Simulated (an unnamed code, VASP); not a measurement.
This is a calculation of CuI for VASP 6.6.1.

INCAR

```
  PREC = Accurate
  ENCUT = 520
  EDIFF = 1E-7
  ISMEAR = -1
  SIGMA = 0.05
  LREAL = False
  LASPH = True
  NELM = 80
  ALGO = Normal
  ISIF = 2
  LWAVE = False
  LCHARG = False
  GGA = PS
  NBANDS = 26
```

File KPOINTS:

```
regular mesh
0
Gamma
  7 7 4
```

POSCAR

```
CuI
1.0
    4.2517496161      0.0000000000      0.0000000000
   -2.1258748081      3.6821231781      0.0000000000
    0.0000000000      0.0000000000      6.9941774428
I Cu
2 2
Direct
    0.6666666667      0.3333333333      0.8850000000
    0.3333333333      0.6666666667      0.3850000000
    0.6666666667      0.3333333333      0.5000000000
    0.3333333333      0.6666666667      0.0000000000
```

Potentials or basis: VASP PAW PBE potentials, release 64 (I, Cu).

The run is started by

```console
$ cat potpaw_PBE.64/I/POTCAR potpaw_PBE.64/Cu/POTCAR > POTCAR
$ mpirun -np 1 vasp_std > vasp.out
```

Set up the same calculation for the unnamed code. Potentials there: unnamed-code PAW.

As run (the cutoff follows the program's own potentials):

File input.yaml:

```yaml
crystal:
  lattice:
    - [4.2517496161, 0.0, 0.0]
    - [-2.1258748081, 3.6821231781, 0.0]
    - [0.0, 0.0, 6.9941774428]
  atoms:
    - { symbol: I, position: [0.6666666667, 0.3333333333, 0.885] }
    - { symbol: I, position: [0.3333333333, 0.6666666667, 0.385] }
    - { symbol: Cu, position: [0.6666666667, 0.3333333333, 0.5] }
    - { symbol: Cu, position: [0.3333333333, 0.6666666667, 0.0] }
hamiltonian:
  xc: pbesol
  pseudopotentials: { kind: paw }
kpoints:
  mp_grid: { grid: [7, 7, 4] }
scf:
  occupations: { method: fermi_dirac, width: 0.05 }
output:
  forces: true
  stress: true
  eigenvalues: true
```

Potentials or basis: unnamed-code PAW.

The run is started by

```sh
$ dft run input.yaml --threads 1 --pin off --max-ram 3584MiB --backend cpu --events-out ev --progress --plain --runs-dir out
```

Both were run:

|  | VASP | unnamed code | unnamed code less VASP |
| --- | --- | --- | --- |
| gap on the k mesh at the Fermi level (eV) | 1.12 | 1.10 | -0.021 |
| least direct gap on the mesh (eV) | 1.12 | 1.10 | -0.021 |
| pressure (GPa) | -1.7 | -1.8 | -0.08 |
| largest component of the traceless stress (GPa) | 0.74 | 0.73 | -0.010 |
| rms of the force components (eV/Å) | 0.101 | 0.100 | -0.0012 |

Atom by atom the forces differ by 0.001 eV/Å (rms over components). The two sets of potentials don't hold the same shells in valence.

Caveats: spin-orbit coupling is left out, which moves the levels of the heavy elements; the PAW data sets were made with another functional, which shifts forces and pressure a little (VASP); odd divisions of the mesh miss points on the zone boundary, where band edges often lie, so the gap on the mesh can be too wide (unnamed code); the PAW data sets come from PBE, with cores solved anew for the run's functional, which leaves a small shift of forces and pressure (unnamed code).

Cost of the runs:

- unnamed code: 8.6 s of wall time on 1 thread of an Intel Xeon at 2.3 GHz, started by `dft run input.yaml --threads 1 --pin off --max-ram 3584MiB --backend cpu --events-out ev --progress --plain --runs-dir out`.

Each run was timed once on a shared host, so it is rough. A run may also have computed things that aren't shown. The unnamed code was a development build. These times show the scale of the cost.
